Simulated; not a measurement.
InAg3:

```
CELL_PARAMETERS angstrom
4.14400 0.00000 0.00000
0.00000 4.14400 0.00000
0.00000 0.00000 4.14400
ATOMIC_POSITIONS crystal
In 0.99206 0.00300 0.00145
Ag 0.48685 0.48688 0.00920
Ag 0.49827 0.00311 0.50795
Ag 0.99241 0.50192 0.50341
```

The cell isn't the ideal one: atoms moved at random, drawn with an rms of 0.05 Å.

A run of the program on this cell left the log below. Logs are shortened: lines on timing, memory, paths and dates and some standing lists are left out, and cuts for length are marked.

```text
Warning: RAYON_NUM_THREADS=2 ignored (pool sized by the plan → 2); use --threads N
Engine: dft, x86_64-unknown-linux-gnu
Pseudopotentials: kind: paw
Pseudopotential: In, paw, valence charge 13, recommended cutoff 420 eV (normal), In.paw
Pseudopotential: Ag, paw, valence charge 19, recommended cutoff 420 eV (normal), Ag.paw
Functional definition: PBEsol
  exchange = pbesol_x
  correlation = pbesol_c
Crystal: 4 atoms, lattice volume = 71.164 Å³
Basis set: ecut = 420 eV, 1357 PW (Γ), exchange–correlation on 60×60×60 points (8 copies of the dense FFT grid, shifted against one another)
Bands: 42, of which v1, the nominal top of the filled ones, is band 35 counted from 1 (34 counted from 0)
Symmetry: 1 space group operations
Space group: P1 (ITA 1), of the structure as read, at distance tolerance 4.1e-5 Å
k-points: 172 of 343 (time reversal used)
Non-local potential: In, projectors of the file, l = 0: 2, l = 1: 2, l = 2: 2, l = 3: 2
Non-local potential: Ag, projectors of the file, l = 0: 3, l = 1: 2, l = 2: 2, l = 3: 1
PAW form: soft (Blöchl's): semilocal exchange-correlation on the pseudo side does not see the compensation charge
PAW frozen core: In, regenerated for the run's functional, and the local potential with it (the file was generated under x = pbe(κ = 0.804, μ = 0.2195149727645171), c = pbe(β = 0.06672455060314922))
PAW frozen core: Ag, regenerated for the run's functional, and the local potential with it (the file was generated under x = pbe(κ = 0.804, μ = 0.2195149727645171), c = pbe(β = 0.06672455060314922))
PAW one-centre angular grid: In, 590 points (default); XC on 64 Gauss nodes
PAW one-centre angular grid: Ag, 590 points (default); XC on 64 Gauss nodes
Initial density: superposition of atomic densities (neutral atoms: chi_scale 0, normalization atom), corrected by the library's trained network
Initial wavefunctions: pseudopotential atomic-orbital guess
Functional: x = pbesol(κ = 0.804, μ = 0.12345679012345678), c = pbesol(β = 0.046)
[... 14 lines left out ...]
E sigma→0 (E₀):  -28092.415423 eV
Entropy (-TS):   -0.006175 eV (-1.544 meV/atom)
Fermi energy:    16.576601 eV
--- Per-component energies (eV) ---
  E_band       = -713.626020
  E_kinetic    = 1825.992754
  E_local      = -7825.446695  (includes V_loc(G=0)·N_el)
  E_nonlocal   = 614.902395
  E_hartree    = 3505.417109
  E_xc         = -765.671643
  E_vxc        = -804.590828  (∫ρ·V_xc dr)
  E_paw        = -15587.096897  (= ΣΔE_a)
  E_vpaw       = -1535.334968  (= ΣTr[D̂ρ^β])
  E_aug_tail   = 0.000938  (compensation charges beyond the density's cutoff)
  E_ewald      = -9861.714417
  E_core_change = 1.204120  (= ΣΔE_core)
  E_smearing   = -0.006175  (= −TS)
  E_closure    = -0.000000  (closes the sum)
  Σ components = -28092.418510   (vs F -28092.418510, Δ=0.00e0)
--- Forces (eV/Å), atoms counted from 1 ---
  atom   1  In     0.00883385    -0.18429154     0.08013950
  atom   2  Ag     0.08230129     0.29126168    -0.05697085
  atom   3  Ag    -0.09440228    -0.16531930    -0.04648587
  atom   4  Ag     0.00326751     0.05834806     0.02331644
  max |Σ_I F_I| component: 1.10e-6 eV/Å
--- Stress (GPa, compression-positive) ---
       -0.253431       0.034374       0.004592
        0.034374      -0.276152       0.000231
        0.004592       0.000231      -0.270839
  P = ⅓ Tr σ = -0.2668 GPa (-2.668 kbar)
--- Band table (eV; the first three rows and the last of 172) ---
  k-point 0: bands = ["-75.7212", "-75.7080", "-75.7055", "-39.2654", "-39.2645", "-39.2642", "-39.2310", "-39.2300", "-39.2286", "-39.1423", "-39.1403", "-39.1395", "1.8626", "1.8632", "1.8988", "1.8994", "1.8999", "7.1264", "9.8563", "10.5191", "10.5219", "10.5235", "10.7374", "10.7411", "12.0875", "12.0929", "12.0979", "12.7156", "12.7218", "13.0566", "13.3440", "13.3528", "13.3535", "16.3214", "16.3246", "16.3317", "19.6625", "21.3656", "21.3717", "24.7280", "24.7331"]
  k-point 1: bands = ["-75.7206", "-75.7086", "-75.7055", "-39.2631", "-39.2625", "-39.2607", "-39.2321", "-39.2315", "-39.2274", "-39.1472", "-39.1412", "-39.1406", "1.8678", "1.8790", "1.9003", "1.9033", "1.9038", "7.3212", "9.9590", "10.5383", "10.5762", "10.5896", "10.6996", "10.8399", "11.9845", "11.9992", "12.0694", "12.6066", "12.7171", "12.9657", "13.0941", "13.1107", "13.3536", "15.1674", "16.8190", "16.8241", "20.0390", "21.4221", "22.4426", "24.2980", "24.3825"]
  k-point 2: bands = ["-75.7187", "-75.7104", "-75.7056", "-39.2572", "-39.2568", "-39.2523", "-39.2354", "-39.2340", "-39.2263", "-39.1573", "-39.1447", "-39.1433", "1.8791", "1.9034", "1.9120", "1.9126", "1.9150", "7.8836", "10.2191", "10.5285", "10.5984", "10.7289", "10.7417", "11.1127", "11.7968", "11.8036", "11.9735", "12.3188", "12.6111", "12.6271", "12.6672", "12.8062", "13.3541", "13.4793", "17.9802", "17.9825", "20.0862", "21.6139", "23.0067", "23.0191", "23.3593"]
  k-point 171: bands = ["-75.7170", "-75.7096", "-75.7081", "-39.2590", "-39.2541", "-39.2508", "-39.2386", "-39.2220", "-39.2167", "-39.1829", "-39.1472", "-39.1376", "1.9041", "1.9082", "1.9111", "1.9134", "1.9554", "8.9056", "10.1774", "10.6138", "10.7616", "10.8944", "11.0557", "11.3370", "11.5047", "11.5706", "11.6668", "12.0912", "12.2393", "12.3607", "12.4145", "12.6610", "13.0090", "13.1361", "17.8668", "18.0088", "19.4151", "19.9403", "22.7808", "23.9403", "24.7719"]
```

**Question.** What input gives this log?

**Answer.** Single point with PBEsol, no spin polarisation. The files as run (others can give the same):

input.yaml
```yaml
crystal:
  lattice:
    - [4.144, 0.0, 0.0]
    - [0.0, 4.144, 0.0]
    - [0.0, 0.0, 4.144]
  atoms:
    - { symbol: In, position: [-0.007937, 0.003, 0.001455] }
    - { symbol: Ag, position: [0.486845, 0.48688, 0.009199] }
    - { symbol: Ag, position: [0.498267, 0.003113, 0.507948] }
    - { symbol: Ag, position: [-0.007593, 0.501924, 0.503408] }
hamiltonian:
  xc: pbesol
  pseudopotentials: { kind: paw }
kpoints:
  mp_grid: { grid: [7, 7, 7] }
scf:
  occupations: { method: fermi_dirac, width: 0.05 }
output:
  forces: true
  stress: true
  eigenvalues: true
```

Potentials or basis: built-in PAW.
Launch:
```bash
$ dft run input.yaml --threads 2 --pin off --max-ram 5632MiB --backend cpu --events-out ev --progress --plain --runs-dir out
```

Caveat: the PAW data sets come from PBE, with cores solved anew for the run's functional, which leaves a small shift of forces and pressure.
